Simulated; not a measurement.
A run of the program:

Contents of input.yaml:

```yaml
crystal:
  lattice:
    - [3.435, 0.0, 0.0]
    - [0.0, 3.435, 0.0]
    - [0.0, 0.0, 3.435]
  atoms:
    - { symbol: Gd, position: [0.0, 0.0, 0.0], spin: 7.0 }
    - { symbol: Rh, position: [0.5, 0.5, 0.5], spin: 0.6 }
hamiltonian:
  xc: pbe
  pseudopotentials: { kind: paw }
magnetization:
  spin_polarized: true
kpoints:
  mp_grid: { grid: [8, 8, 8] }
scf:
  occupations: { method: fermi_dirac, width: 0.05 }
output:
  forces: true
  stress: true
  eigenvalues: true
```

Potentials or basis: built-in PAW.

Launch:

```console
$ dft run input.yaml --threads 2 --pin off --max-ram 5632MiB --backend cpu --events-out ev --progress --plain --runs-dir out
```

Hardware: 2 threads of Arm Neoverse V2 (shared host).

**Question.** Estimate the wall time of this run.

**Answer.** Wall time 3.8 s on 2 threads of Arm Neoverse V2, on a shared host, peak memory 0.33 GiB. Counts: scf iterations 12, plane waves 751, k points 35, bands 26.
